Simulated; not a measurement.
Space group R3m:H (No. 160). a = 5.716 Å, b = 5.716 Å, c = 10.171 Å, α = 90.00°, β = 90.00°, γ = 120.00°
```csv
atom,site,symmetry,x,y,z
Rb,3a,3m,0.3333,0.6667,0.1813
N,3a,3m,0.3333,0.6667,0.6305
O,9b,.m,0.1278,0.8722,0.9629
```

Equation of state of this RbNO₃ structure (not necessarily the ground state), with shape and atoms relaxed at each volume where symmetry leaves them free. Level of theory: DFT PBE, scalar-relativistic, plane waves, PAW.

Plane waves to 420 eV, a k mesh through Γ of 6×6×6 on the computed 5-atom cell and Gaussian smearing (0.02 eV); no spin polarisation.

```json
{"V (Å³/atom)": "16.885", "E − E(largest V) (meV/atom)": "4.55", "P (GPa)": "1.65", "gap on mesh (eV)": "3.16"}
{"V (Å³/atom)": "17.461", "E − E(largest V) (meV/atom)": "-0.26", "P (GPa)": "1.21", "gap on mesh (eV)": "3.15"}
{"V (Å³/atom)": "18.037", "E − E(largest V) (meV/atom)": "-3.51", "P (GPa)": "0.78", "gap on mesh (eV)": "3.14"}
{"V (Å³/atom)": "18.612", "E − E(largest V) (meV/atom)": "-5.33", "P (GPa)": "0.40", "gap on mesh (eV)": "3.12"}
{"V (Å³/atom)": "19.188", "E − E(largest V) (meV/atom)": "-5.97", "P (GPa)": "0.01", "gap on mesh (eV)": "3.12"}
{"V (Å³/atom)": "19.763", "E − E(largest V) (meV/atom)": "-5.28", "P (GPa)": "-0.38", "gap on mesh (eV)": "3.11"}
{"V (Å³/atom)": "20.339", "E − E(largest V) (meV/atom)": "-3.65", "P (GPa)": "-0.63", "gap on mesh (eV)": "3.10"}
{"V (Å³/atom)": "21.107", "E − E(largest V) (meV/atom)": "0.00", "P (GPa)": "-0.93", "gap on mesh (eV)": "3.10"}
```

Task: Fit a third-order Birch–Murnaghan equation to E(V).

Result: V0 = 19.17 Å³/atom, B0 = 11 GPa, B0' = 2.4.

Cost: 8 runs of about 1.9 core-minutes in all, on AMD EPYC 9R45 (Zen 5) (shared hosts).